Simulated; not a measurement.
# MgZnO2 (P3m1): notebook

One crystal, MgZnO2, is run at these levels: PBE, LDA; tasks: band structure.

Program: an electronic-structure code. These are calculated values, not measurements. Logs are shortened: lines on timing, memory, paths and dates and some standing lists are left out, and cuts for length are marked.

**1. The crystal as given**

Symmetry: P3m1, No. 156, trigonal system. Conventional cell: a = 3.306 Å, b = 3.306 Å, c = 5.209 Å, α = 90.00°, β = 90.00°, γ = 120.00°. Zn (site symmetry 3m) has 4 O at 2.01 Å as nearest neighbours. Mg (site symmetry 3m) is surrounded by 4 O at 1.99 to 2.01 Å. O (site symmetry 3m) is surrounded by 3 Mg at 1.99 Å and 1 Zn at 2.01 Å. O (site symmetry 3m) is surrounded by 3 Zn at 2.01 Å and 1 Mg at 2.01 Å.

The cell comes from a database or a generator and needn't be the stable form of this composition.

**2. Band structure, PBE**

Contents of input.yaml:

```yaml
crystal:
  lattice:
    - [3.3057012125, 0.0, 0.0]
    - [-1.6528506062, 2.8628212273, 0.0]
    - [0.0, 0.0, 5.2091]
  atoms:
    - { symbol: Zn, position: [0.6666666667, 0.3333333333, 0.003184] }
    - { symbol: Mg, position: [0.3333333333, 0.6666666667, 0.49674] }
    - { symbol: O, position: [0.6666666667, 0.3333333333, 0.389344] }
    - { symbol: O, position: [0.3333333333, 0.6666666667, 0.882732] }
kpoints:
  mp_grid: { grid: [9, 9, 5] }
  band_path:
    path:
      - [0.0, 0.0, 0.0]
      - [0.5, 0.0, 0.0]
      - [0.3333333333, 0.3333333333, 0.0]
      - [0.0, 0.0, 0.0]
      - [0.0, 0.0, 0.5]
      - [0.5, 0.0, 0.5]
      - [0.3333333333, 0.3333333333, 0.5]
      - [0.0, 0.0, 0.5]
    npoints: 10
scf:
  occupations: { method: fermi_dirac, width: 0.05 }
hamiltonian:
  xc: pbe
  pseudopotentials: { kind: all_electron, lapw: { basis_error: 0.002 } }
output:
  forces: true
  stress: true
  eigenvalues: true
```

Potentials or basis: all-electron LAPW, scalar-relativistic.

Started as:

```bash
$ dft run input.yaml --threads 2 --pin off --max-ram 6144MiB --backend cpu --events-out ev --progress --plain --runs-dir out
```

Log:

```text
Warning: RAYON_NUM_THREADS=2 ignored (pool sized by the plan → 2); use --threads N
LAPW: plane waves up to 10.005 Å⁻¹, error target 2.0e-3 eV per atom; small_component_spin mean_spin; O in spheres of 0.902 Å, 8 of its electrons in bands, Dirac shells []; Mg in spheres of 1.087 Å, 10 of its electrons in bands, Dirac shells []; Zn in spheres of 1.107 Å, 20 of its electrons in bands, Dirac shells [] (how accurate: hamiltonian.pseudopotentials.lapw.basis_error, Limitations)
Engine: dft, x86_64-unknown-linux-gnu
Pseudopotentials: kind: all_electron
Pseudopotential: Zn, LAPW, valence charge 20, lapw/all_electron/scalar/gaussian/Zn, Koelling and Harmon's equation, gaussian nucleus
Pseudopotential: Mg, LAPW, valence charge 10, lapw/all_electron/scalar/gaussian/Mg, Koelling and Harmon's equation, gaussian nucleus
Pseudopotential: O, LAPW, valence charge 8, lapw/all_electron/scalar/gaussian/O, Koelling and Harmon's equation, gaussian nucleus
Functional definition: PBE
  parameter kappa = 0.804
  parameter beta = 0.06672455060314922
  exchange = pbe_x(kappa = kappa, mu = beta*pi^2/3)
  correlation = pbe_c(beta = beta)
Crystal: 4 atoms, lattice volume = 49.297 Å³
Basis set: ecut = 381.39500109808176 eV, 833 PW (Γ), exchange–correlation at level 2
Bands: 28, of which v1, the nominal top of the filled ones, is band 23 counted from 1 (22 counted from 0)
Symmetry: 6 space group operations
Space group: P3m1 (ITA 156), of the structure as read, at distance tolerance 3.7e-5 Å
k-points: 50 of 405 (time reversal used)
Non-local potential: Zn, projectors of the file, none
Non-local potential: Mg, projectors of the file, none
Non-local potential: O, projectors of the file, none
Initial density: superposition of atomic densities (chi_scale 0.1, normalization cell, long waves kept (reshape's long-wave potential 0.12 eV rms))
Initial wavefunctions: plane waves of lowest kinetic energy (no species holds an atomic orbital)
Functional: x = pbe(κ = 0.804, μ = 0.2195149727645171), c = pbe(β = 0.06672455060314922)
iter 1 solved again at ethr=1.87e-2 eV; its pass at ethr=1.00e-1 eV (dr2=8.60e0 eV) is discarded
SCF iter   1: F=—  HF=-58428.205094 eV  |F-HF|=—  |Δ(HF+E_count)|=         —  Δρ=1.16e-1  dr2=8.61e0  ethr=1.87e-2  ⟨swp⟩=2.0  Hψ=8846  notcnv=0
preconditioner: auto → Resta (q_TF=auto, 2.697 Å⁻¹)  ε∞=4.6  [insulator: Δε(μ)=2.126 eV  Ē_g=14.188 eV  σ=0.050 eV  W_gap=1.00  n_scr=22 (ndim 8)  ℏωp=27.0 eV  f_vac=0.000  D(μ)=0.00/eV (n_scr^D=0)  ε∞_Penn≈4.6]
iter 2 solved again at ethr=5.30e-4 eV; its pass at ethr=1.87e-2 eV (dr2=2.44e-1 eV) is discarded
SCF iter   2: F=—  HF=-58424.592789 eV  |F-HF|=—  |Δ(HF+E_count)|=    3.61e0  Δρ=2.52e-2  dr2=2.43e-1  ethr=5.30e-4  ⟨swp⟩=2.1  Hψ=7417  notcnv=0
SCF iter   3: F=—  HF=-58424.395226 eV  |F-HF|=—  |Δ(HF+E_count)|=   1.98e-1  Δρ=2.72e-2  dr2=5.51e-1  ethr=5.28e-4  ⟨swp⟩=3.0  Hψ=4492  notcnv=0
SCF iter   4: F=—  HF=-58424.459889 eV  |F-HF|=—  |Δ(HF+E_count)|=         —  Δρ=9.20e-3  dr2=5.81e-2  ethr=5.28e-4  ⟨swp⟩=3.0  Hψ=4505  notcnv=0
the basis was enlarged: its passes take 507.9 KiB over the memory plan, 2 of 2 planned eigensolver slots
SCF iter   5: F=—  HF=-58424.336383 eV  |F-HF|=—  |Δ(HF+E_count)|=   1.24e-1  Δρ=4.25e-3  dr2=7.24e-3  ethr=1.26e-4  ⟨swp⟩=3.0  Hψ=4549  notcnv=0
SCF iter   6: F=—  HF=-58424.330942 eV  |F-HF|=—  |Δ(HF+E_count)|=   5.44e-3  Δρ=8.06e-4  dr2=5.63e-4  ethr=1.57e-5  ⟨swp⟩=3.0  Hψ=4492  notcnv=0
SCF iter   7: F=—  HF=-58424.331403 eV  |F-HF|=—  |Δ(HF+E_count)|=   4.60e-4  Δρ=5.45e-4  dr2=1.82e-4  ethr=1.22e-6  ⟨swp⟩=3.0  Hψ=4236  notcnv=0
SCF iter   8: F=—  HF=-58424.331423 eV  |F-HF|=—  |Δ(HF+E_count)|=   2.06e-5  Δρ=1.97e-4  dr2=2.90e-5  ethr=3.95e-7  ⟨swp⟩=3.0  Hψ=4301  notcnv=0
SCF iter   9: F=—  HF=-58424.331433 eV  |F-HF|=—  |Δ(HF+E_count)|=   9.71e-6  Δρ=8.03e-5  dr2=4.23e-6  ethr=6.31e-8  ⟨swp⟩=3.0  Hψ=4340  notcnv=0
SCF iter  10: F=—  HF=-58424.331435 eV  |F-HF|=—  |Δ(HF+E_count)|=   2.43e-6  Δρ=2.86e-5  dr2=4.51e-7  ethr=9.20e-9  ⟨swp⟩=3.0  Hψ=4187  notcnv=0
SCF iter  11: F=-58424.331436 eV  HF=-58424.331436 eV  |F-HF|=2.98e-8  |Δ(HF+E_count)|=   5.67e-7  Δρ=7.58e-6  dr2=2.76e-8  ethr=9.81e-10  ⟨swp⟩=3.0  Hψ=4480  notcnv=0
SCF 1 converged in 11 iterations: F = -58424.331436 eV  dr2 = 2.76e-8
NSCF: frozen V_eff on 71 k-points
SCF converged after 11 iterations
Free energy (F): -58424.331436 eV
Harris-Foulkes:  -58424.331436 eV  (|F-HF|=2.98e-8)
Internal energy: -58424.331436 eV  (E = F + TS)
E sigma→0 (E₀):  -58424.331436 eV
Fermi energy:    7.524650 eV
--- Per-component energies (eV) ---
  E_band       = -2937.304362
  E_kinetic    = 59323.180644
  E_xc         = -2866.739726
  E_electrostatic = -114880.772353  (all electrons and nuclei)
  E_smearing   = -0.000000  (= −TS)
  E_closure    = 0.000000  (closes the sum)
  E_atoms      = -58403.611342  (free atoms, spherical and without spin; not in F)
  Σ components = -58424.331436   (vs F -58424.331436, Δ=0.00e0)
  Basis errors (estimates in eV, not in F): energy 7.0e-4 per atom: plane waves 6.2e-4 (3.8e-4 summed), levels above the bands 1.2e-96, relativity 1.0e-7, radial functions 8.5e-5, core shells 7.7e-10; eigenvalues (radial functions only) 2.1e-5; not estimated: angular momenta, meshes, grids; target (lapw.basis_error) 2.0e-3; muffin-tin radii O 0.902 Å, Mg 1.087 Å, Zn 1.107 Å
--- Forces (eV/Å), atoms counted from 1 ---
  atom   1  Zn     0.00000000    -0.00000000     0.03217442
  atom   2  Mg     0.00000000    -0.00000000    -0.00445822
  atom   3  O     -0.00000000     0.00000000    -0.02707618
  atom   4  O     -0.00000000     0.00000000    -0.00068566
  max |Σ_I F_I| component: 4.56e-5 eV/Å
--- Stress (GPa, compression-positive) ---
       -0.706801       0.000000      -0.000000
        0.000000      -0.706801      -0.000000
       -0.000000      -0.000000      -0.719542
  P = ⅓ Tr σ = -0.7110 GPa (-7.110 kbar)
--- Band table (eV; the first three rows and the last of 50) ---
  k-point 0: bands = ["-497.6432", "-497.1237", "-116.4756", "-70.6684", "-70.6606", "-70.6606", "-66.0126", "-32.7900", "-32.7616", "-32.7616", "-10.5164", "-9.7447", "1.5329", "1.5329", "1.9024", "2.4241", "2.4708", "2.4708", "5.4002", "5.4002", "6.4115", "6.6043", "6.6043", "8.3351", "13.2787", "15.4190", "19.7565", "19.7565"]
  k-point 1: bands = ["-497.6432", "-497.1237", "-116.4756", "-70.6684", "-70.6606", "-70.6606", "-66.0126", "-32.7900", "-32.7616", "-32.7616", "-10.4616", "-9.8061", "1.5321", "1.5321", "1.7043", "2.4654", "2.4654", "2.7387", "5.4270", "5.4270", "5.9373", "6.5867", "6.5867", "8.9919", "12.7920", "15.9164", "19.6631", "19.6631"]
  k-point 2: bands = ["-497.6432", "-497.1237", "-116.4756", "-70.6684", "-70.6606", "-70.6606", "-66.0126", "-32.7900", "-32.7616", "-32.7616", "-10.3402", "-9.9381", "1.5296", "1.5308", "1.5308", "2.4568", "2.4568", "3.1474", "5.3443", "5.4722", "5.4722", "6.5565", "6.5565", "10.1135", "11.8306", "17.0641", "18.6810", "19.5386"]
  k-point 49: bands = ["-497.6432", "-497.1237", "-116.4755", "-70.6682", "-70.6618", "-70.6616", "-66.0109", "-32.7866", "-32.7828", "-32.7758", "-9.8472", "-9.5352", "1.6950", "1.9041", "2.0402", "2.4437", "2.4989", "2.7676", "3.6182", "4.0790", "4.6576", "5.4722", "5.7696", "14.4350", "14.7495", "14.7931", "15.3999", "15.8560"]
```

Wall time 48 s (2 threads of Intel Xeon at 2.70GHz, shared host); peak memory 0.47 GiB.

What came out:

```
Free energy             : -58424.3314 eV
Pressure                : -0.7 GPa
Largest force           : 0.032 eV/Å
Band gap on the k mesh  : 1.73 eV, direct
Band gap along the path : 1.73 eV, direct
```

Forces on the atoms (eV/Å):
```
Zn   0.000  0.000  0.032
Mg   0.000  0.000 -0.004
O    0.000  0.000 -0.027
O    0.000  0.000 -0.001
```

Levels at the corners of the path, in eV from the valence-band top:
```tsv
point	band 19	band 20	band 21	band 22	band 23	band 24	band 25	band 26	band 27	band 28
Γ	-1.20	-1.20	-0.19	0.00	0.00	1.73	6.67	8.81	13.15	13.15
M	-2.69	-2.38	-1.85	-1.21	-0.73	6.42	7.20	7.75	9.80	11.70
K	-3.37	-2.31	-1.84	-1.55	-1.51	7.78	7.80	8.02	9.06	11.00
Γ	-1.20	-1.20	-0.19	0.00	0.00	1.73	6.67	8.81	13.15	13.15
A	-1.36	-1.12	-1.12	-0.05	-0.05	3.81	4.94	11.13	11.31	12.92
L	-2.91	-1.58	-1.54	-1.00	-0.75	6.09	6.51	8.56	9.90	11.27
H	-2.93	-2.54	-2.01	-1.10	-0.75	7.83	8.21	8.26	8.77	9.02
A	-1.36	-1.12	-1.12	-0.05	-0.05	3.81	4.94	11.13	11.31	12.92
```

PBE gaps usually lie below the measured ones, often by a third to a half.

**3. Band structure, LDA**

input.yaml, as its differences from that of step 2:

```diff
@@ -26,3 +26,3 @@
 hamiltonian:
-  xc: pbe
+  xc: lda
   pseudopotentials: { kind: all_electron, lapw: { basis_error: 0.002 } }
```

Potentials or basis: all-electron LAPW, scalar-relativistic.

Started as:

```bash
$ dft run input.yaml --threads 2 --pin off --max-ram 6144MiB --backend cpu --events-out ev --progress --plain --runs-dir out
```

Log:

```text
Warning: RAYON_NUM_THREADS=2 ignored (pool sized by the plan → 2); use --threads N
LAPW: plane waves up to 10.003 Å⁻¹, error target 2.0e-3 eV per atom; small_component_spin mean_spin; O in spheres of 0.901 Å, 8 of its electrons in bands, Dirac shells []; Mg in spheres of 1.088 Å, 10 of its electrons in bands, Dirac shells []; Zn in spheres of 1.108 Å, 20 of its electrons in bands, Dirac shells [] (how accurate: hamiltonian.pseudopotentials.lapw.basis_error, Limitations)
Engine: dft, x86_64-unknown-linux-gnu
Pseudopotentials: kind: all_electron
Pseudopotential: Zn, LAPW, valence charge 20, lapw/all_electron/scalar/gaussian/Zn, Koelling and Harmon's equation, gaussian nucleus
Pseudopotential: Mg, LAPW, valence charge 10, lapw/all_electron/scalar/gaussian/Mg, Koelling and Harmon's equation, gaussian nucleus
Pseudopotential: O, LAPW, valence charge 8, lapw/all_electron/scalar/gaussian/O, Koelling and Harmon's equation, gaussian nucleus
Functional definition: SPW92
  exchange = slater_x
  correlation = pw_c
Crystal: 4 atoms, lattice volume = 49.297 Å³
Basis set: ecut = 381.2487294662257 eV, 833 PW (Γ), exchange–correlation at level 2
Bands: 28, of which v1, the nominal top of the filled ones, is band 23 counted from 1 (22 counted from 0)
Symmetry: 6 space group operations
Space group: P3m1 (ITA 156), of the structure as read, at distance tolerance 3.7e-5 Å
k-points: 50 of 405 (time reversal used)
Non-local potential: Zn, projectors of the file, none
Non-local potential: Mg, projectors of the file, none
Non-local potential: O, projectors of the file, none
Initial density: superposition of atomic densities (chi_scale 0.1, normalization cell, long waves kept (reshape's long-wave potential 0.12 eV rms))
Initial wavefunctions: plane waves of lowest kinetic energy (no species holds an atomic orbital)
Functional: x = slater, c = lda
iter 1 solved again at ethr=1.78e-2 eV; its pass at ethr=1.00e-1 eV (dr2=8.18e0 eV) is discarded
SCF iter   1: F=—  HF=-58309.176248 eV  |F-HF|=—  |Δ(HF+E_count)|=         —  Δρ=1.13e-1  dr2=8.19e0  ethr=1.78e-2  ⟨swp⟩=2.0  Hψ=9079  notcnv=0
preconditioner: auto → Resta (q_TF=auto, 2.697 Å⁻¹)  ε∞=4.7  [insulator: Δε(μ)=2.149 eV  Ē_g=14.077 eV  σ=0.050 eV  W_gap=1.00  n_scr=22 (ndim 8)  ℏωp=27.0 eV  f_vac=0.001  D(μ)=0.00/eV (n_scr^D=0)  ε∞_Penn≈4.7]
iter 2 solved again at ethr=4.84e-4 eV; its pass at ethr=1.78e-2 eV (dr2=2.23e-1 eV) is discarded
SCF iter   2: F=—  HF=-58305.847678 eV  |F-HF|=—  |Δ(HF+E_count)|=    3.33e0  Δρ=2.55e-2  dr2=2.22e-1  ethr=4.84e-4  ⟨swp⟩=2.1  Hψ=7419  notcnv=0
SCF iter   3: F=—  HF=-58305.536941 eV  |F-HF|=—  |Δ(HF+E_count)|=   3.11e-1  Δρ=2.69e-2  dr2=5.38e-1  ethr=4.83e-4  ⟨swp⟩=3.0  Hψ=4527  notcnv=0
SCF iter   4: F=—  HF=-58305.510540 eV  |F-HF|=—  |Δ(HF+E_count)|=         —  Δρ=8.49e-3  dr2=5.02e-2  ethr=4.83e-4  ⟨swp⟩=3.0  Hψ=4500  notcnv=0
the basis was enlarged: its passes take 139.2 KiB over the memory plan, 2 of 2 planned eigensolver slots
SCF iter   5: F=—  HF=-58305.385443 eV  |F-HF|=—  |Δ(HF+E_count)|=   1.25e-1  Δρ=3.84e-3  dr2=5.88e-3  ethr=1.09e-4  ⟨swp⟩=3.0  Hψ=4551  notcnv=0
SCF iter   6: F=—  HF=-58305.383721 eV  |F-HF|=—  |Δ(HF+E_count)|=   1.72e-3  Δρ=1.65e-3  dr2=2.45e-3  ethr=1.28e-5  ⟨swp⟩=3.0  Hψ=4234  notcnv=0
SCF iter   7: F=—  HF=-58305.383067 eV  |F-HF|=—  |Δ(HF+E_count)|=   6.54e-4  Δρ=8.04e-4  dr2=5.43e-4  ethr=5.32e-6  ⟨swp⟩=2.0  Hψ=4002  notcnv=0
SCF iter   8: F=—  HF=-58305.382958 eV  |F-HF|=—  |Δ(HF+E_count)|=   1.09e-4  Δρ=2.32e-4  dr2=5.14e-5  ethr=1.18e-6  ⟨swp⟩=2.0  Hψ=4000  notcnv=0
SCF iter   9: F=—  HF=-58305.382962 eV  |F-HF|=—  |Δ(HF+E_count)|=   3.77e-6  Δρ=4.68e-5  dr2=1.74e-6  ethr=1.12e-7  ⟨swp⟩=2.1  Hψ=4005  notcnv=0
SCF iter  10: F=—  HF=-58305.382961 eV  |F-HF|=—  |Δ(HF+E_count)|=   1.31e-6  Δρ=2.30e-5  dr2=3.17e-7  ethr=3.78e-9  ⟨swp⟩=2.0  Hψ=4000  notcnv=0
SCF iter  11: F=-58305.382961 eV  HF=-58305.382961 eV  |F-HF|=7.71e-8  |Δ(HF+E_count)|=   6.92e-8  Δρ=8.32e-6  dr2=4.75e-8  ethr=6.90e-10  ⟨swp⟩=2.0  Hψ=4000  notcnv=0
SCF 1 converged in 11 iterations: F = -58305.382961 eV  dr2 = 4.75e-8
NSCF: frozen V_eff on 71 k-points
SCF converged after 11 iterations
Free energy (F): -58305.382961 eV
Harris-Foulkes:  -58305.382961 eV  (|F-HF|=7.71e-8)
Internal energy: -58305.382961 eV  (E = F + TS)
E sigma→0 (E₀):  -58305.382961 eV
Fermi energy:    7.052317 eV
--- Per-component energies (eV) ---
  E_band       = -2934.042637
  E_kinetic    = 59161.185990
  E_xc         = -2742.933007
  E_electrostatic = -114723.635944  (all electrons and nuclei)
  E_smearing   = -0.000000  (= −TS)
  E_closure    = 0.000000  (closes the sum)
  E_atoms      = -58281.892363  (free atoms, spherical and without spin; not in F)
  Σ components = -58305.382961   (vs F -58305.382961, Δ=0.00e0)
  Basis errors (estimates in eV, not in F): energy 7.2e-4 per atom: plane waves 6.4e-4 (3.9e-4 summed), levels above the bands 4.0e-95, relativity 4.7e-9, radial functions 8.0e-5, core shells 1.8e-9; eigenvalues (radial functions only) 2.1e-5; not estimated: angular momenta, meshes, grids; target (lapw.basis_error) 2.0e-3; muffin-tin radii O 0.901 Å, Mg 1.088 Å, Zn 1.108 Å
--- Forces (eV/Å), atoms counted from 1 ---
  atom   1  Zn    -0.00000000    -0.00000000     0.05723973
  atom   2  Mg     0.00000000    -0.00000000     0.00062959
  atom   3  O     -0.00000000     0.00000000    -0.24496593
  atom   4  O     -0.00000000     0.00000000     0.18709735
  max |Σ_I F_I| component: 7.43e-7 eV/Å
--- Stress (GPa, compression-positive) ---
       -9.726120      -0.000000      -0.000000
       -0.000000      -9.726120      -0.000000
       -0.000000      -0.000000      -9.543312
  P = ⅓ Tr σ = -9.6652 GPa (-96.652 kbar)
--- Band table (eV; the first three rows and the last of 50) ---
  k-point 0: bands = ["-494.1547", "-493.6057", "-116.0826", "-70.7378", "-70.7301", "-70.7301", "-65.5607", "-33.0037", "-32.9771", "-32.9771", "-10.6569", "-9.8341", "1.0315", "1.0315", "1.4103", "1.9406", "1.9669", "1.9669", "4.9969", "4.9969", "5.9953", "6.1717", "6.1717", "7.8241", "12.6828", "14.8457", "19.1107", "19.1107"]
  k-point 1: bands = ["-494.1547", "-493.6057", "-116.0826", "-70.7378", "-70.7301", "-70.7301", "-65.5607", "-33.0037", "-32.9771", "-32.9771", "-10.5994", "-9.8992", "1.0307", "1.0307", "1.2075", "1.9616", "1.9616", "2.2653", "5.0247", "5.0247", "5.5042", "6.1531", "6.1531", "8.4895", "12.2233", "15.3173", "19.0206", "19.0206"]
  k-point 2: bands = ["-494.1547", "-493.6057", "-116.0826", "-70.7378", "-70.7301", "-70.7301", "-65.5607", "-33.0038", "-32.9771", "-32.9771", "-10.4728", "-10.0382", "1.0294", "1.0294", "1.0299", "1.9531", "1.9531", "2.6885", "4.8970", "5.0716", "5.0716", "6.1211", "6.1211", "9.6040", "11.2959", "16.4340", "18.0294", "18.9009"]
  k-point 49: bands = ["-494.1547", "-493.6057", "-116.0825", "-70.7376", "-70.7314", "-70.7312", "-65.5589", "-33.0002", "-32.9991", "-32.9920", "-9.9472", "-9.6095", "1.1933", "1.4060", "1.5427", "1.9341", "2.0016", "2.2769", "3.1564", "3.6245", "4.2024", "5.0576", "5.3358", "13.8368", "14.1662", "14.2109", "14.8071", "15.2645"]
```

It took 44 s on 2 threads of Intel Xeon at 2.70GHz, shared host; peak memory 0.47 GiB.

Results:

```yaml
Free_energy: -58305.3830 eV
Pressure: -9.7 GPa
Largest_force: 0.245 eV/Å
Band_gap_on_the_k_mesh: 1.65 eV, direct
Band_gap_along_the_path: 1.65 eV, direct
```

Forces in eV/Å, atoms in the order of the input:
```
Zn   0.000  0.000  0.057
Mg   0.000  0.000  0.001
O    0.000  0.000 -0.245
O    0.000  0.000  0.187
```

Levels at the corners of the path, in eV from the valence-band top:
| point | band 19 | band 20 | band 21 | band 22 | band 23 | band 24 | band 25 | band 26 | band 27 | band 28 |
| --- | --- | --- | --- | --- | --- | --- | --- | --- | --- | --- |
| Γ | -1.17 | -1.17 | -0.18 | 0.00 | 0.00 | 1.65 | 6.51 | 8.67 | 12.94 | 12.94 |
| M | -2.71 | -2.41 | -1.85 | -1.21 | -0.73 | 6.29 | 7.06 | 7.58 | 9.61 | 11.49 |
| K | -3.41 | -2.31 | -1.86 | -1.55 | -1.52 | 7.61 | 7.64 | 7.88 | 8.91 | 10.83 |
| Γ | -1.17 | -1.17 | -0.18 | 0.00 | 0.00 | 1.65 | 6.51 | 8.67 | 12.94 | 12.94 |
| A | -1.37 | -1.09 | -1.09 | -0.06 | -0.06 | 3.73 | 4.85 | 10.92 | 11.09 | 12.71 |
| L | -2.95 | -1.57 | -1.54 | -1.01 | -0.75 | 5.93 | 6.36 | 8.41 | 9.74 | 11.05 |
| H | -2.96 | -2.56 | -2.04 | -1.08 | -0.74 | 7.67 | 8.06 | 8.10 | 8.60 | 8.86 |
| A | -1.37 | -1.09 | -1.09 | -0.06 | -0.06 | 3.73 | 4.85 | 10.92 | 11.09 | 12.71 |
